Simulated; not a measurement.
CuO:

```
Cu O
1.0
     0.00000    2.11656    2.11656
     2.11656    0.00000    2.11656
     2.11656    2.11656    0.00000
Cu O
1 1
Direct
  0.02950 0.02810 0.90803
  0.47050 0.47190 0.59197
```

The cell comes from a database or a generator and needn't be the stable form of this composition.

| Property | Result |
| --- | --- |
| Program | unnamed code |
| Task | relaxation of cell and atoms |
| Functional | PBE |
| Potentials or basis | built-in PAW |
| Cutoff | 420 eV (not typed: the program's choice for these potentials) |
| k mesh | 11 × 11 × 11 |
| Occupations | fermi-dirac, width 0.05 eV |
| Spin | no spin polarisation |
| Hubbard terms | Cu d U = 5.3 eV |

At the start: volume 9.48 Å³/atom.

Where does the relaxation end?

It ends after 13 steps and the volume is 9.72 Å³/atom (+2.6 %); space group Fm-3m (No. 225, to 0.05 Å).

Step by step:
| step | energy change (eV) | largest force (eV/Å) | volume (Å³) |
| --- | --- | --- | --- |
| 1 | 0.0000 | 1.2672 | 18.96 |
| 2 | -0.1022 | 1.0075 | 19.81 |
| 3 | -0.2098 | 0.9751 | 20.54 |
| 4 | -0.3580 | 0.3436 | 21.03 |
| 5 | -0.4544 | 0.0270 | 18.79 |
| 6 | -0.4842 | 0.0115 | 19.24 |
| 7 | -0.4873 | 0.0022 | 19.41 |
| 8 | -0.4877 | 0.0002 | 19.42 |
| 9 | -0.4878 | 0.0001 | 19.42 |
| 10 | -0.4905 | 0.0001 | 19.42 |
| 11 | -0.4904 | 0.0001 | 19.45 |
| 12 | -0.4903 | 0.0001 | 19.45 |
| 13 | -0.4905 | 0.0001 | 19.45 |

Final structure:
```yaml
crystal:
  lattice:
    - [0.00000, 2.13480, 2.13272]
    - [2.13586, -0.00001, 2.13272]
    - [2.13581, 2.13476, 0.00005]
  atoms:
    - { symbol: Cu, position: [0.00000, 0.00000, 0.00000] }
    - { symbol: O, position: [0.50000, 0.50000, 0.50000] }
```

Caveat: the electronic state changed during the relaxation; the plane-wave basis is chosen anew once the cell has moved, so the energies of steps on either side of that aren't comparable; the pressure holds a Pulay correction of +0.8 GPa for the finite cutoff; an odd number of electrons without spin polarisation forces a metal; a magnetic or distorted state may lie lower; the run has no spin polarisation; U without spin polarisation on a metal has little footing.

Time and hardware: the PBE+U cell relaxation behind this (2 atoms in its input) needed 3.1 min of wall time on 2 threads of Arm Neoverse V2, with a peak memory of 0.61 GiB. The command was `dft run input.yaml --threads 2 --pin off --max-ram 5632MiB --backend cpu --events-out ev --progress --plain --runs-dir out`. The host was shared, so the time is rough. The program was a development build.
